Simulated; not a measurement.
Si₂N₂O: ¹⁷O NMR of the central transition

Cell: a measured structure from the Crystallography Open Database (COD) whose atoms were relaxed with PBE, the cell held.

Space group Cmc2_1 (No. 36); a = 8.8690, b = 5.4930, c = 4.8490 Å.

| site | Wyckoff | site symmetry | x | y | z |
| --- | --- | --- | --- | --- | --- |
| Si | 8b | 1 | 0.1757 | 0.8472 | 0.7238 |
| N | 8b | 1 | 0.2141 | 0.8746 | 0.3766 |
| O | 4a | m.. | 0.5000 | 0.2755 | 0.7833 |

One atom of each set is listed; the run and its k-mesh use a cell of 10 atoms with edges of 5.22, 5.22, 4.85 Å.

Level of theory: DFT, PBE, plane waves and PAW (field gradients read without the response of the frozen cores, which leaves them typically 4 to 6 % off), scalar-relativistic, 420 eV cutoff, Γ-centred 4×4×4 k-points, Fermi–Dirac smearing 0.02 eV.

¹⁷O has I = 5/2 and Q = -25.58 mb (Pyykkö 2018); at 28.2 T its Larmor frequency is ν₀ = 162.8 MHz. Only the quadrupole interaction is simulated: positions count from each site's isotropic chemical shift, and J coupling is left out, as are shift anisotropy and dipolar coupling, which fast spinning averages.

Question: Simulate the second-order pattern (fast magic-angle spinning, Gaussian broadening 0.08 kHz) of site O (2 Si at 1.63 Å, angle 145°).

Answer: The calculation gives C_Q = -5.63 MHz and η = 0.10, so ν_Q = 0.845 MHz and the centre of gravity lies at -7.21 ppm (-1.17 kHz).

```tsv
offset (kHz)	height
-3.037	0
-2.913	4
-2.790	6
-2.666	7
-2.543	7
-2.419	7
-2.296	7
-2.173	8
-2.049	8
-1.926	28
-1.802	85
-1.679	74
-1.555	55
-1.432	50
-1.308	47
-1.185	47
-1.062	48
-0.938	50
-0.815	55
-0.691	65
-0.568	95
-0.444	100
-0.321	28
-0.198	0
```

At O V_zz runs parallel to the line that joins its two neighbours (within 1°).

Cost: the run behind this (10 atoms in its input) took 24 s on one thread of AMD EPYC 9R14 (Zen 4), with a peak memory of 0.44 GiB. Command: `dft run input.yaml --threads 1 --pin off --max-ram 3072MiB --backend cpu --events-out ev --progress --plain --runs-dir out`. The host was shared with other jobs. The program was a development build.
